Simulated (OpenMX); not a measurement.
# Nb (Im-3m) in OpenMX: notebook, part 2 of 2

OpenMX 3.8.5. The steps go on from the part before.

## (5) Single point, PBE, 18.43 Å³/atom

Input file Nb.dat:

```
System.CurrrentDirectory             ./
System.Name                          Nb
DATA.PATH                            ./DFT_DATA13
level.of.stdout                      1
level.of.fileout                     0
Species.Number                       1
<Definition.of.Atomic.Species
  Nb  Nb7.0-s3p2d1           Nb_PBE13
Definition.of.Atomic.Species>

Atoms.Number                         1
Atoms.SpeciesAndCoordinates.Unit     FRAC
<Atoms.SpeciesAndCoordinates
    1  Nb    0.0000000000    0.0000000000    0.0000000000   6.500  6.500
Atoms.SpeciesAndCoordinates>

Atoms.UnitVectors.Unit               Ang
<Atoms.UnitVectors
    -1.6639500000    1.6639500000    1.6639500000
     1.6639500000   -1.6639500000    1.6639500000
     1.6639500000    1.6639500000   -1.6639500000
Atoms.UnitVectors>

scf.XcType                           GGA-PBE
scf.SpinPolarization                 off
scf.ElectronicTemperature            580.226
scf.energycutoff                     400.0
scf.maxIter                          100
scf.EigenvalueSolver                 band
scf.Kgrid                            11 11 11
scf.Mixing.Type                      rmm-diisk
scf.Init.Mixing.Weight               0.05
scf.Min.Mixing.Weight                0.001
scf.Max.Mixing.Weight                0.3
scf.Mixing.History                   25
scf.Mixing.StartPulay                8
scf.criterion                        1.0e-8
MD.Type                              nomd
```

Potentials or basis: OpenMX 2013 PBE set, Nb7.0-s3p2d1, fixed grid of 28 × 28 × 28 points.

Command:

```bash
$ openmx Nb.dat -nt 1 > Nb.std
```

Nb.out:

```text
Required cutoff energy (Ryd) for 3D-grids = 400.0000
      Used cutoff energy (Ryd) for 3D-grids = 391.2980, 391.2980, 391.2980
  Num. of grids of a-, b-, and c-axes = 28, 28, 28

  Num.Grid1.    28
  Num.Grid2.    28
  Num.Grid3.    28

  Cell_Volume =    124.359026819732 (Bohr^3)
  GridVol     =      0.005665043131 (Bohr^3)
  Cell vectors (bohr) of the grid cell (gtv)
    gtv_a = -0.112300341382,  0.112300341382,  0.112300341382
    gtv_b =  0.112300341382, -0.112300341382,  0.112300341382
    gtv_c =  0.112300341382,  0.112300341382, -0.112300341382
    |gtv_a| =  0.194509896981
    |gtv_b| =  0.194509896981
    |gtv_c| =  0.194509896981

***********************************************************

***********************************************************
                  SCF history at MD= 1
***********************************************************

   SCF=   1  NormRD=  1.000000000000  Uele= -14.067989782559
   SCF=   2  NormRD=  0.364823519788  Uele= -14.090221383518
   SCF=   3  NormRD=  0.338193146941  Uele= -14.112663536349
   SCF=   4  NormRD=  0.211475367397  Uele= -14.220104355002
   SCF=   5  NormRD=  0.135251088353  Uele= -14.282718843722
   SCF=   6  NormRD=  0.088588266902  Uele= -14.319108160631
   SCF=   7  NormRD=  0.059315608688  Uele= -14.340218026407
   SCF=   8  NormRD=  0.040436371325  Uele= -14.352455669925
   SCF=   9  NormRD=  0.003191632954  Uele= -14.370137054544
   SCF=  10  NormRD=  0.000069873029  Uele= -14.369425591511
   SCF=  11  NormRD=  0.000005544057  Uele= -14.369438520882
   SCF=  12  NormRD=  0.000001260387  Uele= -14.369436132885
   SCF=  13  NormRD=  0.000000281239  Uele= -14.369435139510
   SCF=  14  NormRD=  0.000000006844  Uele= -14.369435318968
   SCF=  15  NormRD=  0.000000000168  Uele= -14.369435314823

***********************************************************
        Total energy (Hartree) at MD = 1
***********************************************************

  Uele.        -14.369435314823

  Ukin.         17.862955880269
  UH0.        -808.552257070727
  UH1.           0.003988896203
  Una.         -30.098486080727
  Unl.           7.521461272626
  Uxc0.         -4.406735104300
  Uxc1.         -4.406735104300
  Ucore.       763.547617222232
  Uhub.          0.000000000000
[... 67 lines left out ...]
    7   -0.20852779474586  -0.20852779474586
    8   -0.13017010199188  -0.13017010199188
    9   -0.07049228465888  -0.07049228465888
   10    0.09051959977831   0.09051959977831
   11    0.14571202406835   0.14571202406835
   12    0.19959942757360   0.19959942757360
   13    1.15040606601047   1.15040606601047
   [... 1 higher levels ...]

   [... 663 further k-points ...]

   kloop=665
   k1=   0.00000 k2=  -0.00000 k3=   0.00000

    1   -2.26128463852924  -2.26128463852924
    2   -1.35681243900934  -1.35681243900934
    3   -1.35681238323966  -1.35681238323966
    4   -1.35666056205602  -1.35666056205602
    5   -0.47099198603198  -0.47099198603198
    6   -0.24683123763896  -0.24683123763896
    7   -0.24628182300330  -0.24628182300330
    8   -0.24628175979040  -0.24628175979040
    9   -0.14017319774494  -0.14017319774494
   10   -0.14017319263360  -0.14017319263360
   11    2.00295393389980   2.00295393389980
   12    2.00326779775930   2.00326779775930
   13    2.00326783215050   2.00326783215050
   [... 1 higher levels ...]

***********************************************************
                   Mulliken populations
***********************************************************

  Total spin moment (muB)   0.000000000

                    Up spin      Down spin     Sum           Diff
      1   Nb      6.500000000  6.500000000  13.000000000   0.000000000

 Sum of MulP: up   =     6.50000 down          =     6.50000
              total=    13.00000 ideal(neutral)=    13.00000

  Decomposed Mulliken populations

    1   Nb          Up spin      Down spin     Sum           Diff
            multiple
  s           0    0.999855308  0.999855308   1.999710616   0.000000000
   sum over m      0.999855308  0.999855308   1.999710616   0.000000000
  s           1    0.268230719  0.268230719   0.536461437   0.000000000
   sum over m      0.268230719  0.268230719   0.536461437   0.000000000
  s           2    0.016556334  0.016556334   0.033112668   0.000000000
   sum over m      0.016556334  0.016556334   0.033112668   0.000000000
   sum over m+mul  1.284642361  1.284642361   2.569284722   0.000000000
  px          0    0.994084564  0.994084564   1.988169128   0.000000000
  py          0    0.994084563  0.994084563   1.988169127   0.000000000
  pz          0    0.994084564  0.994084564   1.988169128   0.000000000
   sum over m      2.982253691  2.982253691   5.964507383   0.000000000
  px          1    0.079512725  0.079512725   0.159025449   0.000000000
  py          1    0.079512701  0.079512701   0.159025403   0.000000000
  pz          1    0.079512685  0.079512685   0.159025371   0.000000000
   sum over m      0.238538111  0.238538111   0.477076223   0.000000000
   sum over m+mul  3.220791803  3.220791803   6.441583606   0.000000000
  d3z^2-r^2   0    0.351303370  0.351303370   0.702606740   0.000000000
  dx^2-y^2    0    0.351303308  0.351303308   0.702606615   0.000000000
  dxy         0    0.430653105  0.430653105   0.861306209   0.000000000
  dxz         0    0.430652940  0.430652940   0.861305880   0.000000000
  dyz         0    0.430653114  0.430653114   0.861306228   0.000000000
   sum over m      1.994565836  1.994565836   3.989131672   0.000000000
   sum over m+mul  1.994565836  1.994565836   3.989131672   0.000000000

***********************************************************
       xyz-coordinates (Ang) and forces (Hartree/Bohr)
***********************************************************

<coordinates.forces
  1
    1    Nb     0.00000   0.00000   0.00000  -0.000000000000  0.000000000000 -0.000000000000
coordinates.forces>

***********************************************************
       Fractional coordinates of the final structure
***********************************************************

     1     Nb     0.00000000000000   0.00000000000000   0.00000000000000
```

What came out:

| Quantity | Value |
| --- | --- |
| Free energy | -1592.6483 eV |
| Band gap on the k mesh | none (metal or under the smearing width) |

Caveat: the basis of atomic orbitals isn't converged, which shifts pressures, moduli and gaps.

## (6) Single point, PBE, 18.06 Å³/atom (volume scaled by 0.98)

Nb.dat, as its differences from that of step 5:

```diff
@@ -18,5 +18,5 @@
 <Atoms.UnitVectors
-    -1.6639500000    1.6639500000    1.6639500000
-     1.6639500000   -1.6639500000    1.6639500000
-     1.6639500000    1.6639500000   -1.6639500000
+    -1.6527822138    1.6527822138    1.6527822138
+     1.6527822138   -1.6527822138    1.6527822138
+     1.6527822138    1.6527822138   -1.6527822138
 Atoms.UnitVectors>
@@ -26,3 +26,2 @@
 scf.ElectronicTemperature            580.226
-scf.energycutoff                     400.0
 scf.maxIter                          100
@@ -38 +37,3 @@
 MD.Type                              nomd
+scf.Ngrid                            28 28 28
+scf.energycutoff                     400.0
```

Potentials or basis: OpenMX 2013 PBE set, Nb7.0-s3p2d1, fixed grid of 28 × 28 × 28 points.

Command:

```bash
$ openmx Nb.dat -nt 1 > Nb.std
```

The run converged. Its results:

```yaml
Free_energy: -1592.6453 eV
Band_gap_on_the_k_mesh: none (metal or under the smearing width)
```

Caveat: the basis of atomic orbitals isn't converged, which shifts pressures, moduli and gaps.

## (7) Single point, PBE, 18.80 Å³/atom (volume scaled by 1.02)

Nb.dat, as its differences from that of step 6:

```diff
@@ -18,5 +18,5 @@
 <Atoms.UnitVectors
-    -1.6527822138    1.6527822138    1.6527822138
-     1.6527822138   -1.6527822138    1.6527822138
-     1.6527822138    1.6527822138   -1.6527822138
+    -1.6749698576    1.6749698576    1.6749698576
+     1.6749698576   -1.6749698576    1.6749698576
+     1.6749698576    1.6749698576   -1.6749698576
 Atoms.UnitVectors>
```

Command:

```bash
$ openmx Nb.dat -nt 1 > Nb.std
```

Results (log left out):

* Free energy: -1592.6426 eV
* Band gap on the k mesh: none (metal or under the smearing width)

Caveat: the basis of atomic orbitals isn't converged, which shifts pressures, moduli and gaps.

## (8) Single point, PBE, 17.69 Å³/atom (volume scaled by 0.96)

Nb.dat, as its differences from that of step 7:

```diff
@@ -18,5 +18,5 @@
 <Atoms.UnitVectors
-    -1.6749698576    1.6749698576    1.6749698576
-     1.6749698576   -1.6749698576    1.6749698576
-     1.6749698576    1.6749698576   -1.6749698576
+    -1.6414614324    1.6414614324    1.6414614324
+     1.6414614324   -1.6414614324    1.6414614324
+     1.6414614324    1.6414614324   -1.6414614324
 Atoms.UnitVectors>
```

Command:

```bash
$ openmx Nb.dat -nt 1 > Nb.std
```

It converged, with:

- Free energy: -1592.6328 eV
- Band gap on the k mesh: none (metal or under the smearing width)

Caveat: the basis of atomic orbitals isn't converged, which shifts pressures, moduli and gaps.

## (9) Single point, PBE, 19.17 Å³/atom (volume scaled by 1.04)

Nb.dat, as its differences from that of step 8:

```diff
@@ -18,5 +18,5 @@
 <Atoms.UnitVectors
-    -1.6414614324    1.6414614324    1.6414614324
-     1.6414614324   -1.6414614324    1.6414614324
-     1.6414614324    1.6414614324   -1.6414614324
+    -1.6858465900    1.6858465900    1.6858465900
+     1.6858465900   -1.6858465900    1.6858465900
+     1.6858465900    1.6858465900   -1.6858465900
 Atoms.UnitVectors>
```

Potentials or basis: OpenMX 2013 PBE set, Nb7.0-s3p2d1, fixed grid of 28 × 28 × 28 points.

Command:

```bash
$ openmx Nb.dat -nt 1 > Nb.std
```

Results (log left out):

- Free energy: -1592.6292 eV
- Band gap on the k mesh: none (metal or under the smearing width)

Caveat: the basis of atomic orbitals isn't converged, which shifts pressures, moduli and gaps.

## (10) Single point, PBE, 17.32 Å³/atom (volume scaled by 0.94)

Nb.dat, as its differences from that of step 9:

```diff
@@ -18,5 +18,5 @@
 <Atoms.UnitVectors
-    -1.6858465900    1.6858465900    1.6858465900
-     1.6858465900   -1.6858465900    1.6858465900
-     1.6858465900    1.6858465900   -1.6858465900
+    -1.6299823056    1.6299823056    1.6299823056
+     1.6299823056   -1.6299823056    1.6299823056
+     1.6299823056    1.6299823056   -1.6299823056
 Atoms.UnitVectors>
```

Command:

```bash
$ openmx Nb.dat -nt 1 > Nb.std
```

The run converged. Its results:

```
Free energy            : -1592.6101 eV
Band gap on the k mesh : none (metal or under the smearing width)
```

Caveat: the basis of atomic orbitals isn't converged, which shifts pressures, moduli and gaps.

## (11) Single point, PBE, 19.53 Å³/atom (volume scaled by 1.06)

Nb.dat, as its differences from that of step 10:

```diff
@@ -18,5 +18,5 @@
 <Atoms.UnitVectors
-    -1.6299823056    1.6299823056    1.6299823056
-     1.6299823056   -1.6299823056    1.6299823056
-     1.6299823056    1.6299823056   -1.6299823056
+    -1.6965847559    1.6965847559    1.6965847559
+     1.6965847559   -1.6965847559    1.6965847559
+     1.6965847559    1.6965847559   -1.6965847559
 Atoms.UnitVectors>
```

Command:

```bash
$ openmx Nb.dat -nt 1 > Nb.std
```

The run converged. Its results:

```yaml
Free_energy: -1592.6087 eV
Band_gap_on_the_k_mesh: none (metal or under the smearing width)
```

Caveat: the basis of atomic orbitals isn't converged, which shifts pressures, moduli and gaps.

## (12) Equation of state, PBE

Potentials or basis: OpenMX 2013 PBE set, Nb7.0-s3p2d1, fixed grid of 28 × 28 × 28 points.

No new run: the results of the series are fitted here.

Results:

| Quantity | Value |
| --- | --- |
| Equilibrium volume | 18.37 Å³/atom |
| Bulk modulus | 189 GPa |
| Pressure derivative of the bulk modulus | 3.8 |

Energy against volume, from the lowest point:
```
volume (Å³/atom)  energy (meV/atom)
          17.322              38.27
          17.691              15.52
          18.060               2.99
          18.428               0.00
          18.797               5.75
          19.165              19.10
          19.534              39.66
```

Caveat: volumes in these bases differ from converged ones by about 1 %, for some elements by several; the basis of atomic orbitals isn't converged, which shifts pressures, moduli and gaps.

## (13) The runs side by side

| task | potentials or basis | k mesh | max SCF cycles | grid points, held for all volumes | pressure (GPa) |
| --- | --- | --- | --- | --- | --- |
| band structure | OpenMX 2013 PBE set, Nb7.0-s3p2d2, grid cutoff 400 Ry | 9 × 9 × 9 | 100 | - | -0.5 |
| band structure | OpenMX 2013 PBE set, Nb7.0-s3p2d2f1, grid cutoff 400 Ry | 9 × 9 × 9 | 100 | - | -2.9 |
| band structure | OpenMX 2013 PBE set, Nb7.0-s3p2d1, grid cutoff 400 Ry | 11 × 11 × 11 | 100 | - | -0.7 |
| equation of state | OpenMX 2013 PBE set, Nb7.0-s3p2d1, fixed grid of 28 × 28 × 28 points | 11 × 11 × 11 | - | 28 × 28 × 28 | - |

Alike in all rows: level PBE; no spin polarisation; cell as given; smearing fermi-dirac 0.05 eV.

Caveats: the basis of atomic orbitals isn't converged, which shifts pressures, moduli and gaps; volumes in these bases differ from converged ones by about 1 %, for some elements by several (some runs).

Absolute energies hang on the potentials; compare differences alone.

## (14) Comparison with measurements

Step 12. A measured bulk modulus of Nb is 169 GPa (quoted in “Pressure effects on the electronic structure and superconductivity of (TaNb)0.67(HfZrTi)0.33 high entropy alloy”, 2019, arxiv:1910.08312); the calculated 189 GPa misses it by +11.9 %. The fit is for a static lattice scaled at fixed shape and fixed fractional positions.
